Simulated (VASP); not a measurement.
Crystal: SrCu2As2.

```
CELL_PARAMETERS angstrom
-2.09277 2.09277 5.41093
2.09277 -2.09277 5.41093
2.09277 2.09277 -5.41093
ATOMIC_POSITIONS crystal
Sr 0.00000 0.00000 0.00000
As 0.37027 0.37027 0.00000
As 0.62973 0.62973 0.00000
Cu 0.75000 0.25000 0.50000
Cu 0.25000 0.75000 0.50000
```

The cell is a database's computed one.

* Program: VASP 6.6.1
* Task: relaxation of cell and atoms
* Functional: PBEsol
* Potentials or basis: VASP PAW PBE potentials, release 64 (Sr_sv, As, Cu)
* Cutoff: 600 eV
* k mesh: 7 × 7 × 7
* Occupations: fermi-dirac, width 0.05 eV
* Spin: no spin polarisation

At the start: pressure -1.8 GPa; volume 18.96 Å³/atom.

Where does the relaxation end?

Over 10 steps the energy falls by 3.3 meV/atom and the volume is 18.54 Å³/atom (-2.2 %); space group I4/mmm (No. 139, to 0.05 Å).

Step by step:
| step | energy change (eV) | largest force (eV/Å) | pressure (GPa) | volume (Å³) |
| --- | --- | --- | --- | --- |
| 1 | 0.0000 | 0.0006 | -1.76 | 94.79 |
| 2 | -0.0116 | 0.1219 | 0.68 | 91.96 |
| 3 | -0.0130 | 0.0915 | 0.11 | 92.62 |
| 4 | -0.0146 | 0.0543 | 0.08 | 92.60 |
| 5 | -0.0161 | 0.0609 | 0.02 | 92.51 |
| 6 | -0.0162 | 0.0343 | 0.05 | 92.53 |
| 7 | -0.0164 | 0.0245 | 0.01 | 92.63 |
| 8 | -0.0166 | 0.0084 | -0.10 | 92.81 |
| 9 | -0.0166 | 0.0162 | 0.15 | 92.58 |
| 10 | -0.0166 | 0.0026 | -0.01 | 92.71 |

Final structure:
```xyz
5
Lattice="-2.0603 2.0603 5.4601 2.0603 -2.0603 5.4601 2.0603 2.0603 -5.4601" Properties=species:S:1:pos:R:3 pbc="T T T"
Sr    0.0000    0.0000    0.0000
As    0.0000    0.0000    4.0515
As    0.0000    0.0000    6.8687
Cu    0.0000    2.0603    2.7300
Cu    2.0603    0.0000    2.7300
```

Caveat: the PAW data sets were made with another functional, which shifts forces and pressure a little.

Time and hardware: the PBEsol cell relaxation behind this (5 atoms in its input) took 19 min (wall time) on one MPI rank of Intel Xeon Platinum 8559C (Emerald Rapids). Command: `mpirun -np 1 vasp_std > vasp.out`. The host was shared, so the time is rough.
